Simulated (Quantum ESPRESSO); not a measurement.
Write the native input for Quantum ESPRESSO 7.5 that does the following.

```
Task                : band structure
Functional          : RPBE
Potentials or basis : SG15 PBE 1.2
Cutoff              : 844 eV
Density cutoff      : 3374 eV
k mesh              : 7 × 7 × 7
Occupations         : fermi-dirac, width 0.05 eV
Spin                : no spin polarisation
Mixing beta         : 0.5
Most SCF iterations : 120
SCF threshold       : 4e-10 Ry
```

TlBr:

```
CELL_PARAMETERS angstrom
3.98000 0.00000 0.00000
0.00000 3.98000 0.00000
0.00000 0.00000 3.98000
ATOMIC_POSITIONS crystal
Tl 0.00000 0.00000 0.00000
Br 0.50000 0.50000 0.50000
```

The input as run:

pw.in

```
&CONTROL
  calculation = 'scf'
  prefix = 'pwscf'
  outdir = './tmp'
  pseudo_dir = './pseudo'
  tprnfor = .true.
  tstress = .true.
  disk_io = 'low'
/
&SYSTEM
  ibrav = 0
  nat = 2
  ntyp = 2
  ecutwfc = 62
  nbnd = 16
  input_dft = 'rpbe'
  occupations = 'smearing'
  smearing = 'fd'
  degauss = 0.00367493
/
&ELECTRONS
  conv_thr = 4d-10
  electron_maxstep = 120
  mixing_beta = 0.5
/
ATOMIC_SPECIES
Tl   204.3800 Tl_ONCV_PBE-1.2.upf
Br    79.9040 Br_ONCV_PBE-1.2.upf
CELL_PARAMETERS angstrom
   3.9800000000    0.0000000000    0.0000000000
   0.0000000000    3.9800000000    0.0000000000
   0.0000000000    0.0000000000    3.9800000000
ATOMIC_POSITIONS crystal
Tl     0.0000000000    0.0000000000    0.0000000000
Br     0.5000000000    0.5000000000    0.5000000000
K_POINTS automatic
7 7 7 0 0 0
```

pp_density.in

```
&INPUTPP
  prefix = 'pwscf'
  outdir = './tmp'
  filplot = 'density.dat'
  plot_num = 0
/
&PLOT
  nfile = 1
  filepp(1) = 'density.dat'
  iflag = 3
  output_format = 6
  fileout = 'density.cube'
/
```

pp_potential.in

```
&INPUTPP
  prefix = 'pwscf'
  outdir = './tmp'
  filplot = 'potential.dat'
  plot_num = 11
/
&PLOT
  nfile = 1
  filepp(1) = 'potential.dat'
  iflag = 3
  output_format = 6
  fileout = 'potential.cube'
/
```

pp_elf.in

```
&INPUTPP
  prefix = 'pwscf'
  outdir = './tmp'
  filplot = 'elf.dat'
  plot_num = 8
/
&PLOT
  nfile = 1
  filepp(1) = 'elf.dat'
  iflag = 3
  output_format = 6
  fileout = 'elf.cube'
/
```

bands.in

```
&CONTROL
  calculation = 'bands'
  prefix = 'pwscf'
  outdir = './tmp'
  pseudo_dir = './pseudo'
  disk_io = 'low'
  verbosity = 'high'
/
&SYSTEM
  ibrav = 0
  nat = 2
  ntyp = 2
  ecutwfc = 62
  nbnd = 16
  input_dft = 'rpbe'
  occupations = 'smearing'
  smearing = 'fd'
  degauss = 0.00367493
/
&ELECTRONS
  conv_thr = 1d-08
  electron_maxstep = 120
  mixing_beta = 0.5
  diago_full_acc = .true.
  startingwfc = 'random'
/
ATOMIC_SPECIES
Tl   204.3800 Tl_ONCV_PBE-1.2.upf
Br    79.9040 Br_ONCV_PBE-1.2.upf
CELL_PARAMETERS angstrom
   3.9800000000    0.0000000000    0.0000000000
   0.0000000000    3.9800000000    0.0000000000
   0.0000000000    0.0000000000    3.9800000000
ATOMIC_POSITIONS crystal
Tl     0.0000000000    0.0000000000    0.0000000000
Br     0.5000000000    0.5000000000    0.5000000000
K_POINTS crystal
60
 0.0000000000  0.0000000000  0.0000000000 1
 0.0000000000  0.0714285714  0.0000000000 1
 0.0000000000  0.1428571429  0.0000000000 1
 0.0000000000  0.2142857143  0.0000000000 1
 0.0000000000  0.2857142857  0.0000000000 1
 0.0000000000  0.3571428571  0.0000000000 1
 0.0000000000  0.4285714286  0.0000000000 1
 0.0000000000  0.5000000000  0.0000000000 1
 0.0714285714  0.5000000000  0.0000000000 1
 0.1428571429  0.5000000000  0.0000000000 1
 0.2142857143  0.5000000000  0.0000000000 1
 0.2857142857  0.5000000000  0.0000000000 1
 0.3571428571  0.5000000000  0.0000000000 1
 0.4285714286  0.5000000000  0.0000000000 1
 0.5000000000  0.5000000000  0.0000000000 1
 0.4545454545  0.4545454545  0.0000000000 1
 0.4090909091  0.4090909091  0.0000000000 1
 0.3636363636  0.3636363636  0.0000000000 1
 0.3181818182  0.3181818182  0.0000000000 1
 0.2727272727  0.2727272727  0.0000000000 1
 0.2272727273  0.2272727273  0.0000000000 1
 0.1818181818  0.1818181818  0.0000000000 1
 0.1363636364  0.1363636364  0.0000000000 1
 0.0909090909  0.0909090909  0.0000000000 1
 0.0454545455  0.0454545455  0.0000000000 1
 0.0000000000  0.0000000000  0.0000000000 1
 0.0357142857  0.0357142857  0.0357142857 1
 0.0714285714  0.0714285714  0.0714285714 1
 0.1071428571  0.1071428571  0.1071428571 1
 0.1428571429  0.1428571429  0.1428571429 1
 0.1785714286  0.1785714286  0.1785714286 1
 0.2142857143  0.2142857143  0.2142857143 1
 0.2500000000  0.2500000000  0.2500000000 1
 0.2857142857  0.2857142857  0.2857142857 1
 0.3214285714  0.3214285714  0.3214285714 1
 0.3571428571  0.3571428571  0.3571428571 1
 0.3928571429  0.3928571429  0.3928571429 1
 0.4285714286  0.4285714286  0.4285714286 1
 0.4642857143  0.4642857143  0.4642857143 1
 0.5000000000  0.5000000000  0.5000000000 1
 0.4545454545  0.5000000000  0.4545454545 1
 0.4090909091  0.5000000000  0.4090909091 1
 0.3636363636  0.5000000000  0.3636363636 1
 0.3181818182  0.5000000000  0.3181818182 1
 0.2727272727  0.5000000000  0.2727272727 1
 0.2272727273  0.5000000000  0.2272727273 1
 0.1818181818  0.5000000000  0.1818181818 1
 0.1363636364  0.5000000000  0.1363636364 1
 0.0909090909  0.5000000000  0.0909090909 1
 0.0454545455  0.5000000000  0.0454545455 1
 0.0000000000  0.5000000000  0.0000000000 1
 0.5000000000  0.5000000000  0.0000000000 1
 0.5000000000  0.5000000000  0.0625000000 1
 0.5000000000  0.5000000000  0.1250000000 1
 0.5000000000  0.5000000000  0.1875000000 1
 0.5000000000  0.5000000000  0.2500000000 1
 0.5000000000  0.5000000000  0.3125000000 1
 0.5000000000  0.5000000000  0.3750000000 1
 0.5000000000  0.5000000000  0.4375000000 1
 0.5000000000  0.5000000000  0.5000000000 1
```

Potentials or basis: SG15 PBE 1.2.

Launch:

```console
$ OMP_NUM_THREADS=1 pw.x -in pw.in > pw.out
$ OMP_NUM_THREADS=1 pp.x -in pp_density.in > pp_density.out
$ OMP_NUM_THREADS=1 pp.x -in pp_potential.in > pp_potential.out
$ OMP_NUM_THREADS=1 pp.x -in pp_elf.in > pp_elf.out
$ OMP_NUM_THREADS=1 pw.x -in bands.in > bands.out
```

It gave:

```yaml
Pressure: 3.1 GPa
Band_gap_along_the_path: 2.03 eV, direct
```

Caveat: the potentials were made for another functional, which shifts forces and pressure; spin-orbit coupling is left out, which moves the levels of the heavy elements.

Wall time 100 s on 1 thread of Intel(R) Xeon(R) Platinum 8259CL CPU @ 2.50GHz (Skylake/Cascade Lake) (shared host), peak memory 0.1 GiB.
